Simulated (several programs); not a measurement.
## Li5NCl2 (R-3m): methods side by side

Li5NCl2 (R-3m) from a database of computed structures, relaxed with r2SCAN in the unnamed code, was computed with several methods. The symmetry is R-3m (No. 166, trigonal); a = 3.623 Å, c = 28.563 Å in the conventional setting, 13.53 Å³ an atom. Li is surrounded by 6 Cl at 2.56 Å; Li is surrounded by 1 N at 1.90 Å and 3 Cl at 2.51 Å; Li is surrounded by 3 N at 2.10 Å and 3 Li at 2.14 Å; N is surrounded by 8 Li at 1.90–2.10 Å; Cl is surrounded by 6 Li at 2.51–2.56 Å. Spin-unpolarised throughout; all numbers are computed.

```cif
data_structure
_symmetry_space_group_name_H-M 'R-3m:H'
_symmetry_Int_Tables_number 166
_cell_length_a 3.6226
_cell_length_b 3.6226
_cell_length_c 28.5627
_cell_angle_alpha 90.000
_cell_angle_beta 90.000
_cell_angle_gamma 120.000
_cell_volume 324.62
loop_
_atom_site_label
_atom_site_type_symbol
_atom_site_symmetry_multiplicity
_atom_site_Wyckoff_symbol
_atom_site_fract_x
_atom_site_fract_y
_atom_site_fract_z
_atom_site_occupancy
Li1 Li 3 b 0.33333 0.66667 0.16667 1
Li2 Li 6 c 0.66667 0.33333 0.26665 1
Li3 Li 6 c 0.66667 0.33333 0.00759 1
N1 N 3 a 0.00000 0.00000 0.00000 1
Cl1 Cl 6 c 0.00000 0.00000 0.21835 1
```

Gaps and times are for a single point on this cell; volume and bulk modulus come from each method's own relaxation or energy curve at fixed shape, which is too stiff where a cell has free coordinates or axes. Times are rough, from shared hosts (Arm Neoverse V2; Intel Xeon Platinum 8559C), and each method has its own mesh and cell size. A double dagger marks a value from a curve with shape and coordinates held. Gaps from k meshes are read at a limited set of points (mesh, symmetry points, PBE's band edges), so each method's own least gap may be somewhat smaller. Minimal bases can be far off for gaps. Times of the plane-wave rungs are withheld (a dash), since they come from other jobs, hosts and meshes; the meshes of hybrids and Hartree-Fock don't converge their gaps to the digits shown. d marks a direct gap, i an indirect one (no mark: not told apart), a dash a value that wasn't computed or didn't pass its checks.

```json
{"method": "light PBE (260 eV, its own mesh)", "kind": "light plane-wave", "gap (eV)": "2.11 i", "own volume (Å³/atom)": "–", "bulk modulus (GPa)": "–", "atoms computed": "8", "processor time": "1.6 s"}
{"method": "PBE", "kind": "semilocal", "gap (eV)": "2.11 i", "own volume (Å³/atom)": "13.82", "bulk modulus (GPa)": "40‡", "atoms computed": "8", "processor time": "–"}
{"method": "r2SCAN", "kind": "semilocal", "gap (eV)": "2.55 i", "own volume (Å³/atom)": "13.53", "bulk modulus (GPa)": "44‡", "atoms computed": "8", "processor time": "–"}
{"method": "PBE/SZV (CP2K)", "kind": "small basis", "gap (eV)": "0.61 d", "own volume (Å³/atom)": "–", "bulk modulus (GPa)": "–", "atoms computed": "8", "processor time": "–"}
{"method": "PBE/DZVP (CP2K)", "kind": "small basis", "gap (eV)": "2.10 d", "own volume (Å³/atom)": "14.01‡", "bulk modulus (GPa)": "41‡", "atoms computed": "8", "processor time": "–"}
{"method": "PBE0", "kind": "hybrid", "gap (eV)": "3.82 i", "own volume (Å³/atom)": "–", "bulk modulus (GPa)": "–", "atoms computed": "8", "processor time": "–"}
{"method": "HSE06", "kind": "hybrid", "gap (eV)": "3.12 i", "own volume (Å³/atom)": "–", "bulk modulus (GPa)": "–", "atoms computed": "8", "processor time": "–"}
```

Against HSE06 (3.12 eV) the nearest gap at the points sampled is that of r2SCAN (-0.57 eV) and the farthest that of PBE/SZV (CP2K) (-2.51 eV). HSE06 is only a yardstick of convenience, and nearness to it can be luck.

Volumes against r2SCAN's: PBE +2.2 %.

Runs without a result: GLLB-SC (GPAW) (single point, out of time).
